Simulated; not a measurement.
# LiC: computed properties

Method: DFT PBE, scalar-relativistic, plane waves, PAW.

Plane waves to 420 eV, a k mesh through Γ of 8×8×8 on the computed 4-atom cell and Gaussian smearing (0.02 eV); no spin polarisation.

The structure is relaxed at this level of theory with its symmetry kept. Whether it is the stable form of this composition wasn't checked.

Space group Immm (No. 71). a = 3.629 Å, b = 4.830 Å, c = 5.370 Å, α = 90.00°, β = 90.00°, γ = 90.00°
```
atom site symmetry x y z
  Li    4j mm2  0.5000  0.0000  0.7380
   C    4g m2m  0.5000  0.6302  0.5000
```

Question: Formation energy from the elements' standard states (uncorrected)?

Answer: +0.001 eV/atom.

Question: Kohn–Sham band gap?

Answer: 3.31 eV.

Question: Löwdin character of the top 1 eV of the valence band?

Answer: C 2p 83 %, C 2s 10 %.

Question: Löwdin character of the lowest 1 eV of the conduction band?

Answer: C 2p 80 %, unprojected 16 %.

Cost: 1 run of about 2.2 core-minutes, on Intel Xeon Processor @ 2.50GHz (Skylake/Cascade Lake) (shared hosts).